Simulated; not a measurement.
A run of the program:

The input input.yaml:

```yaml
crystal:
  lattice:
    - [0.0, 2.732, 2.732]
    - [2.732, 0.0, 2.732]
    - [2.732, 2.732, 0.0]
  atoms:
    - { symbol: As, position: [0.5, 0.5, 0.5] }
    - { symbol: Sc, position: [0.0, 0.0, 0.0] }
kpoints:
  mp_grid: { grid: [8, 8, 8] }
  band_path:
    path:
      - [0.0, 0.0, 0.0]
      - [0.5, 0.0, 0.5]
      - [0.5, 0.25, 0.75]
      - [0.375, 0.375, 0.75]
      - [0.0, 0.0, 0.0]
      - [0.5, 0.5, 0.5]
      - [0.625, 0.25, 0.625]
      - [0.5, 0.25, 0.75]
    npoints: 8
scf:
  occupations: { method: fermi_dirac, width: 0.05 }
hamiltonian:
  xc: rpbe
  pseudopotentials: { kind: all_electron, lapw: { basis_error: 0.001 } }
output:
  forces: true
  stress: true
  eigenvalues: true
```

Potentials or basis: all-electron LAPW, scalar-relativistic.

The run is started by

```console
$ dft run input.yaml --threads 1 --pin off --max-ram 3072MiB --backend cpu --events-out ev --progress --plain --runs-dir out
```

Hardware: 1 thread of Arm Neoverse V1, on a shared host.

Q: How long does it take, and how much memory?

A: It took 10 s on 1 thread of Arm Neoverse V1, with other jobs on the host, peak memory 0.28 GiB. Counts: scf iterations 8, plane waves 331, k points 29, bands 21.
